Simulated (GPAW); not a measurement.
Runs of GPAW 26.7.0 on AlN. The structure is hexagonal, space group P6_3mc (No. 186). Conventional cell: a = 3.113 Å, b = 3.113 Å, c = 4.981 Å, α = 90.00°, β = 90.00°, γ = 120.00°. Al (site symmetry 3m) is surrounded by 4 N at 1.89 Å. N (site symmetry 3m) is surrounded by 4 Al at 1.89 Å. 

```tsv
task	level	potentials or basis	cell	k mesh	cutoff (eV)	smearing	maxiter	optimizer	fmax	max steps	convergence	gap on the mesh (eV)	pressure (GPa)	relaxed volume (Å³/atom)	largest force (eV/Å)
electron localisation function	LDA	the program's PAW data sets (release 1.2.1) made for this functional, pw	as given	10 × 10 × 6	800	fermi-dirac 0.05 eV	150	-	-	-	-	4.28	-3.9	-	(b)
single point	PBEsol	PAW data sets generated in the run's folder for this functional, pw	as given	10 × 10 × 6	800	gaussian 0.1 eV	150	-	-	-	-	4.16	1.1	-	0.13
relaxation of cell and atoms	LDA	the program's PAW data sets (release 1.2.1) made for this functional, pw	relaxed	7 × 7 × 5	800	fermi-dirac 0.05 eV	150	BFGS	0.02 eV/Å	60	density=1e-05 forces=0.0001	(c)	0.0	10.25	-
relaxation of cell and atoms	PBE	GPAW PAW data sets (gpaw-data 1.2.1), pw	relaxed	7 × 7 × 5	800	fermi-dirac 0.05 eV	150	BFGS	0.02 eV/Å	60	density=1e-05 forces=0.0001	4.01	0.0	10.69	0.01
relaxation of cell and atoms	revPBE	the program's PAW data sets (release 1.2.1) made for this functional, pw	relaxed	7 × 7 × 5	800	fermi-dirac 0.05 eV	150	BFGS	0.02 eV/Å	60	density=1e-05 forces=0.0001	3.90	-0.1	(a)	0.01
relaxation of cell and atoms	PBEsol	PAW data sets generated in the run's folder for this functional, pw	relaxed	7 × 7 × 5	800	fermi-dirac 0.05 eV	150	BFGS	0.02 eV/Å	60	density=1e-05 forces=0.0001	4.08	0.1	10.50	0.01
relaxation of cell and atoms	RPBE	the program's PAW data sets (release 1.2.1) made for this functional, pw	relaxed	7 × 7 × 5	800	fermi-dirac 0.05 eV	150	BFGS	0.02 eV/Å	60	density=1e-05 forces=0.0001	3.87	-0.1	10.89	0.01
single point	HSE06	GPAW PAW data sets (gpaw-data 1.2.1), pw	as given	6 × 6 × 4	600	fermi-dirac 0.05 eV	60	-	-	-	-	5.61	-	-	0.13
relaxation of cell and atoms	BLYP	PAW data sets generated in the run's folder for this functional, pw	relaxed	7 × 7 × 5	800	fermi-dirac 0.05 eV	150	BFGS	0.02 eV/Å	60	density=1e-05 forces=0.0001	4.24	-0.1	10.81	-
```

Alike in all rows: no spin polarisation.

**Question.** Estimate the missing entries.

**Answer.** (a) 10.84; (b) 0.12; (c) 4.43.

Caveats: the real-space grid changes only in steps as the cell moves (some runs); exact exchange converges slowly with the k mesh, and this mesh is small (some runs); the PAW data sets were made with another functional, which shifts forces and pressure a little (some runs).

A k mesh can miss the band edges.

Run times: 9 timed runs behind this (inputs of 4 atoms) took 28 s to 24 min of wall time each (median 98 s), on 1 to 4 threads or MPI ranks of various AMD EPYC, Arm Neoverse and Intel Xeon processors. For example: PBEsol single point, 28 s on one thread; LDA cell relaxation, 80 s on one thread; PBE cell relaxation, 98 s on one thread; RPBE cell relaxation, 1.8 min on one thread; revPBE cell relaxation, 2.3 min on one thread; HSE06 single point, 24 min on 4 MPI ranks. The times give a sense of scale, and aren't a controlled comparison. The hosts were shared, so the times are rough.
